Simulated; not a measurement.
# A plane-wave run on LaMnO$_{3}$

Input file of the program:

```yaml
crystal:
  lattice:
    - [3.915395, 0.0, 0.0]
    - [0.0, 3.915395, 0.0]
    - [0.0, 0.0, 3.915395]
  atoms:
    - { symbol: La, position: [0.0, 0.0, 0.0] }
    - { symbol: O, position: [0.5, 0.5, 0.0] }
    - { symbol: O, position: [0.0, 0.5, 0.5] }
    - { symbol: O, position: [0.5, 0.0, 0.5] }
    - { symbol: Mn, position: [0.5, 0.5, 0.5] }
  symmetry: { tolerance: 0.0003 }
kpoints:
  mp_grid: { grid: [9, 9, 9], shift: [0, 0, 0] }
  band_path:
    path:
      - [0.0, 0.0, 0.0]
      - [0.0, 0.5, 0.0]
      - [0.5, 0.5, 0.0]
      - [0.0, 0.0, 0.0]
      - [0.5, 0.5, 0.5]
      - [0.0, 0.5, 0.0]
    npoints: 10
magnetization:
  spin_polarized: false
scf:
  occupations: { method: fermi_dirac }
  lower_state_search: "off"
  max_iter: 200
hamiltonian:
  pseudopotentials: { kind: paw }
  xc: r2scan
basis:
  ecutwfc: 500
  fft_grid_basis: typed
output:
  forces: true
  stress: true
  eigenvalues: true
  bader: true
  populations: true
  elf: true
  write_potential: true
  volumetric_format: npy
  dos:
    e_range: [-12, 8]
    de: 0.05
    projected: { site_lists: { La: [La], Mn: [Mn], O: [O] } }
checkpoint:
  read: saved_state
```

The saved state is an earlier solution for the same cell, perhaps on another mesh. 

Excerpt of what it printed:

```
La: projections on atomic orbitals take those of the free atom [Kr 4d10] 4f0 5s2 5p6 5d1 6s2, of charge +0.00 (hamiltonian.pseudopotentials.projection_atoms); the dataset's partial waves leave at most 1.9e-5 of an orbital's norm unspanned inside its sphere
Pseudopotentials: kind: paw
Pseudopotential: La, paw, valence charge 11, recommended cutoff 500 eV (meta_gga), La.paw
Pseudopotential: O, paw, valence charge 6, recommended cutoff 500 eV (meta_gga), O.paw
Pseudopotential: Mn, paw, valence charge 15, recommended cutoff 500 eV (meta_gga), Mn.paw
Functional definition: r2SCAN
  exchange = r2scan_x(k0 = k0, k1 = k1, a1 = a1)
  correlation = r2scan_c
Crystal: 5 atoms, lattice volume = 60.024 Å³
Basis set: ecut = 500 eV, 1503 PW (Γ), exchange–correlation on 120×120×120 points (64 copies of the dense FFT grid, shifted against one another)
Bands: 27, of which v1, the nominal top of the filled ones, is band 22 counted from 1 (21 counted from 0)
Symmetry: 48 space group operations
Space group: Pm-3m (ITA 221), of the structure as read, at distance tolerance 1.2e-3 Å
k-points: 35 of 729
Initial density: read from a saved state, or passed on in memory by an earlier SCF of this step, an earlier step, the calling program or the single point that the run made first
Functional: x = r2scan, c = r2scan; τ floored in thin density (d = 2e-4 eV/Å³)
SCF iter   1: F=-11879.5155 eV  Δρ=3.02e-3  dr2=7.90e-4  dr2_τ=8.68e-3
SCF iter   2: F=-11879.5162 eV  Δρ=1.67e-3  dr2=3.90e-4  dr2_τ=3.54e-4
SCF iter   3: F=-11879.5165 eV  Δρ=1.02e-3  dr2=6.67e-5  dr2_τ=1.47e-4
SCF iter   4: F=-11879.5165 eV  Δρ=1.51e-4  dr2=7.49e-6  dr2_τ=2.88e-6
SCF iter   5: F=-11879.5165 eV  Δρ=6.41e-5  dr2=1.62e-6  dr2_τ=2.76e-7
SCF iter   6: F=-11879.5165 eV  Δρ=2.38e-5  dr2=2.73e-7  dr2_τ=2.68e-8
SCF iter   7: F=-11879.5165 eV  Δρ=7.08e-6  dr2=2.37e-8  dr2_τ=8.88e-10
Free energy (F): -11879.5165 eV
Harris-Foulkes:  -11879.5165 eV  (|F-HF|=1.48e-8)
Internal energy: -11879.3121 eV  (E = F + TS)
E sigma→0 (E₀):  -11879.4143 eV
Entropy (-TS):   -0.2044 eV (-40.886 meV/atom)
Fermi energy:    13.6084 eV
--- Per-component energies (eV) ---
  E_band       = -244.8035
  E_kinetic    = 1019.7145
  E_local      = -3506.5621  (includes V_loc(G=0)·N_el)
  E_nonlocal   = 477.7997
  E_hartree    = 1422.6466
  E_xc         = -462.1965
  E_vxc        = -637.9646  (∫ρ·V_xc dr)
  E_paw        = -7224.2784  (= ΣΔE_a)
  E_vpaw       = -481.9242  (= ΣTr[D̂ρ^β])
  E_aug_tail   = 0.0030  (compensation charges beyond the density's cutoff)
  E_vtau       = 38.8313  (kinetic-family band-sum trace: ∫τ·v_τ [+ j·A + Jᵃ·Aᵃ] dr)
  E_ewald      = -3606.1286
  E_core_change = -0.3104  (= ΣΔE_core)
  E_smearing   = -0.2044  (= −TS)
--- Stress (GPa, compression-positive) ---
      -15.2697       0.0000       0.0000
        0.0000     -15.2697       0.0000
        0.0000       0.0000     -15.2697
  P = ⅓ Tr σ = -15.2697 GPa (-152.697 kbar)
--- Löwdin populations: 5 sites ---
  site symbol       q [e]
     0     La      9.9138
     1      O      6.6997
     2      O      6.6997
     3      O      6.6997
     4     Mn     13.8528
  spilling = 0.0031 (of n_electrons = 44.0000)
--- Bader charges: 5 sites ---
  site symbol  charge [e]  shift [e]
     0     La      2.1649     0.0000
     1      O     -1.2736     0.0025
     2      O     -1.2736     0.0025
     3      O     -1.2736     0.0025
     4     Mn      1.6559     0.0074
```

Origin: a database entry at a rescaled volume. Caveats: no spin polarisation, so a magnetic state may lie lower; atoms or cell far from equilibrium; f levels without a U or exact exchange are poorly placed.

Cost: the run behind this (5 atoms in its input) took 36 s of wall time on one thread (processor not recorded). The program was a development build.
